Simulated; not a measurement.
Wanted: the native input for a run.

- Task: single point
- Functional: PBE0
- Potentials or basis: built-in PAW
- Cutoff: 420 eV (not typed: the program's choice for these potentials)
- k mesh: 4 × 4 × 4
- Occupations: fermi-dirac, width 0.05 eV
- Spin: no spin polarisation

Mg2Ge:

```
Ge Mg
1.0
     0.00000    3.18900    3.18900
     3.18900    0.00000    3.18900
     3.18900    3.18900    0.00000
Ge Mg
1 2
Direct
  0.00000 0.00000 0.00000
  0.75000 0.75000 0.75000
  0.25000 0.25000 0.25000
```

The input as run:

input.yaml

```yaml
crystal:
  lattice:
    - [0.0, 3.189, 3.189]
    - [3.189, 0.0, 3.189]
    - [3.189, 3.189, 0.0]
  atoms:
    - { symbol: Ge, position: [0.0, 0.0, 0.0] }
    - { symbol: Mg, position: [0.75, 0.75, 0.75] }
    - { symbol: Mg, position: [0.25, 0.25, 0.25] }
hamiltonian:
  xc: pbe0
  pseudopotentials: { kind: paw }
kpoints:
  mp_grid: { grid: [4, 4, 4] }
scf:
  occupations: { method: fermi_dirac, width: 0.05 }
output:
  forces: true
  stress: true
  eigenvalues: true
```

Potentials or basis: built-in PAW.

Command:

```bash
$ dft run input.yaml --threads 2 --pin off --max-ram 5632MiB --backend cpu --events-out ev --progress --plain --runs-dir out
```

Results of the run:

* Pressure: -0.1 GPa
* Band gap on the k mesh: 1.15 eV, indirect (least direct gap 2.39 eV)

Caveat: the k mesh is coarse (spacing up to 0.43 Å⁻¹), so the values aren't converged, least of all with exact exchange; the PAW data sets come from PBE, with cores solved anew for the run's functional, which leaves a small shift of forces and pressure; the thresholds are loose for stress.

It took 17 s on 2 threads of Intel(R) Xeon(R) Platinum 8259CL CPU @ 2.50GHz (Skylake/Cascade Lake) (shared host), peak memory 0.81 GiB.
